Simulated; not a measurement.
RbMnBr3, settings compared

Run with:

```bash
dft run input.yaml --threads 1 --pin off --max-ram 2560MiB --backend cpu --events-out ev --progress --plain --runs-dir out
```

input.yaml:

```yaml
crystal:
  lattice:
    - [3.8288, 6.631674, 0.0]
    - [-3.8288, 6.631674, 0.0]
    - [0.0, 0.0, 6.431979]
  atoms:
    - { symbol: Mn, position: [0.0, 0.0, 0.0] }
    - { symbol: Mn, position: [0.0, 0.0, 0.5] }
    - { symbol: Br, position: [0.165, 0.165, 0.25] }
    - { symbol: Br, position: [0.835, 0.33, 0.75] }
    - { symbol: Br, position: [0.67, 0.165, 0.25] }
    - { symbol: Br, position: [0.835, 0.835, 0.75] }
    - { symbol: Br, position: [0.165, 0.67, 0.25] }
    - { symbol: Br, position: [0.33, 0.835, 0.75] }
    - { symbol: Rb, position: [0.3333, 0.3334, 0.75] }
    - { symbol: Rb, position: [0.6666, 0.6667, 0.25] }
  symmetry: { tolerance: 0.0003 }
kpoints:
  mp_grid: { grid: [3, 3, 3], shift: [0, 0, 0] }
magnetization:
  spin_polarized: false
scf:
  occupations: { method: fermi_dirac }
hamiltonian:
  pseudopotentials: { kind: paw }
  xc: pbe
basis:
  ecutwfc: 420
output:
  forces: true
  stress: true
  eigenvalues: true
```

Origin of the cell: a database entry, scaled a little.

The smearing width isn't typed, so it takes its default of 0.1 eV.

Output of this run (shortened):

```
Warning: the atoms were moved onto the symmetric positions of the space group found under crystal.symmetry.tolerance 3.0e-4 (fractional; no operation is sought that the atoms, as they stand i […]
Pseudopotentials: kind: paw
Pseudopotential: Mn, paw, valence charge 15, recommended cutoff 420 eV (normal), Mn.paw
Pseudopotential: Br, paw, valence charge 7, recommended cutoff 420 eV (normal), Br.paw
Pseudopotential: Rb, paw, valence charge 9, recommended cutoff 420 eV (normal), Rb.paw
Functional definition: PBE
  exchange = pbe_x(kappa = kappa, mu = beta*pi^2/3)
  correlation = pbe_c(beta = beta)
Crystal: 10 atoms, lattice volume = 326.633 Å³
Basis set: ecut = 420 eV, 6387 PW (Γ), exchange–correlation on 108×108×90 points (8 copies of the dense FFT grid, shifted against one another)
Bands: 55, of which v1, the nominal top of the filled ones, is band 45 counted from 1 (44 counted from 0)
Symmetry: 24 space group operations
[… 8 lines left out …]
Initial density: superposition of atomic densities (neutral atoms: chi_scale 0, normalization atom), corrected by the library's trained network
Functional: x = pbe(κ = 0.804, μ = 0.219515), c = pbe(β = 0.066725)
SCF iter   1: F=—  HF=-31038.309764 eV  Δρ=2.47e-3  dr2=5.00e-3  defer=3
SCF iter   2: F=—  HF=-31038.323237 eV  Δρ=6.99e-3  dr2=4.47e-2  defer=3
SCF iter   3: F=—  HF=-31038.314814 eV  Δρ=1.42e-3  dr2=2.22e-3  defer=3
SCF iter   4: F=—  HF=-31038.314388 eV  Δρ=1.32e-4  dr2=3.25e-5  defer=3
SCF iter   5: F=—  HF=-31038.314285 eV  Δρ=4.83e-5  dr2=7.20e-6  defer=3
SCF iter   6: F=—  HF=-31038.314284 eV  Δρ=2.12e-5  dr2=1.26e-6  defer=3
SCF iter   7: F=—  HF=-31038.314284 eV  Δρ=9.30e-6  dr2=3.02e-7  defer=3
SCF iter   8: F=-31038.314284 eV  HF=-31038.314284 eV  Δρ=3.82e-6  dr2=5.07e-8
SCF 1 converged in 8 iterations: F = -31038.314284 eV  dr2 = 5.07e-8
SCF converged after 8 iterations
Free energy (F): -31038.314284 eV
Harris-Foulkes:  -31038.314284 eV  (|F-HF|=4.45e-8)
Internal energy: -31037.892880 eV  (E = F + TS)
E sigma→0 (E₀):  -31038.103582 eV
Entropy (-TS):   -0.421404 eV (-42.140 meV/atom)
Fermi energy:    4.644200 eV
--- Per-component energies (eV) ---
  E_band       = -1031.266381
  E_kinetic    = 1783.355167
  E_local      = -9748.269890  (includes V_loc(G=0)·N_el)
  E_nonlocal   = 1261.639354
  E_hartree    = 3800.410998
  E_xc         = -2065.969126
  E_vxc        = -1173.537399  (∫ρ·V_xc dr)
  E_paw        = -21324.143827  (= ΣΔE_a)
  E_vpaw       = -755.299982  (= ΣTr[D̂ρ^β])
  E_aug_tail   = -0.000028  (compensation charges beyond the density's cutoff)
  E_ewald      = -4744.915527
  E_smearing   = -0.421404  (= −TS)
  Σ components = -31038.314284   (vs F -31038.314284, Δ=0.00e0)
--- Forces (eV/Å), atoms counted from 1 ---
  atom   1  Mn     0.000000    -0.000000    -0.000000
  atom   2  Mn     0.000000    -0.000000    -0.000000
  atom   3  Br     0.000000    -1.281423    -0.000000
[… 2 lines left out …]
  atom   6  Br    -0.000000     1.281423     0.000000
  atom   7  Br    -1.109745     0.640711     0.000000
  atom   8  Br    -1.109745    -0.640711     0.000000
  atom   9  Rb     0.000000     0.000000    -0.000000
  atom  10  Rb    -0.000000    -0.000000     0.000000
  max |Σ_I F_I| component: 2.22e-16 eV/Å
--- Stress (GPa, compression-positive) ---
       -4.233792      -0.000000      -0.000000
        0.000000      -4.233792       0.000000
       -0.000000       0.000000      -5.199327
  P = ⅓ Tr σ = -4.5556 GPa (-45.556 kbar)
```

The same input was run again with these changes:

1. `scf.algorithm` default → density_mixing
2. `basis.ecutrho_ratio` default → 8
3. `scf.mixing.preconditioner` default → resta; `scf.lower_state_search` default → light
4. `scf.mixing.algorithm` default → msr1; `scf.mixing.beta` default → 0.05

```tsv
run	end	SCF iterations	P (GPa)	max force component (eV/Å)	moment (μB)	ΔE(σ→0) (meV/atom)
base	converged	8	-4.56	1.281	–	0
1	converged	8	-4.56	1.281	–	0.00
2	converged	8	-4.56	1.281	–	0.00
3	converged	9	-4.56	1.281	–	0.00
4	converged	10	-4.56	1.281	–	0.00
```

Energies are compared only where functional, datasets, charge and starting cell are the same.

Caveats of the base run: no spin polarisation, so a magnetic state may lie lower; the k mesh is coarse if the cell is a metal.

Time of the base run: 7.4 s of wall time on 1 CPU thread(s) of a shared host, from the program's own first density.
